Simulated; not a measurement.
The system is TlNi2S2.

```
CELL_PARAMETERS angstrom
-1.89600 1.89600 6.38500
1.89600 -1.89600 6.38500
1.89600 1.89600 -6.38500
ATOMIC_POSITIONS crystal
Tl 0.00000 0.00000 0.00000
Ni 0.25000 0.75000 0.50000
Ni 0.75000 0.25000 0.50000
S 0.64000 0.64000 0.00000
S 0.36000 0.36000 0.00000
```

Base run:

| Item | Value |
| --- | --- |
| Program | unnamed code |
| Functional | LDA |
| Potentials or basis | built-in PAW |
| Cutoff | 420 eV |
| Density cutoff | 1680 eV |
| k mesh | 10 × 10 × 10 |
| Occupations | fermi-dirac, width 0.05 eV |
| Spin | collinear spin, ferromagnetic start |
| Starting moments | [0.0, 1.0, 1.0, 0.0, 0.0] μB |

Its results: band gap on the k mesh none (metal or under the smearing width); pressure -12.2 GPa; net moment 0.00 μB per cell; largest force 2.181 eV/Å.

**Question.** After a change of settings the same cell gave: band gap on the k mesh none (metal or under the smearing width); pressure -8.8 GPa; net moment 1.30 μB per cell; site moments Tl +0.01; Ni +0.52; S +0.09 μB; largest force 1.844 eV/Å. Which change was it?
A. functional from LDA to PBEsol
B. functional from LDA to r2SCAN; cutoff from 420 eV to 500 eV; density cutoff from 1680 eV to 2000 eV
C. functional from LDA to BLYP

**Answer.** A.

PBEsol binds less tightly than LDA, so the same cell stands under more pressure.

Caveats: the PAW data sets come from PBE, with cores solved anew for the run's functional, which leaves a small shift of forces and pressure; forces of over 1 eV/Å show positions far from the minimum, so gaps and moduli don't describe the material at rest.

Not every run made on this cell is shown here.

Wall times with 5 atoms in the input: PBEsol band structure, 30 s; LDA band structure, 46 s; BLYP band structure, 73 s; r2SCAN band structure, 2.6 min. They ran on 2 threads of various Arm Neoverse and Intel Xeon processors. Launch command: `dft run input.yaml --threads 2 --pin off --max-ram 5632MiB --backend cpu --events-out ev --progress --plain --runs-dir out`. The times give a sense of scale, and aren't a controlled comparison. The hosts were shared, so the times are rough. The program was a development build.
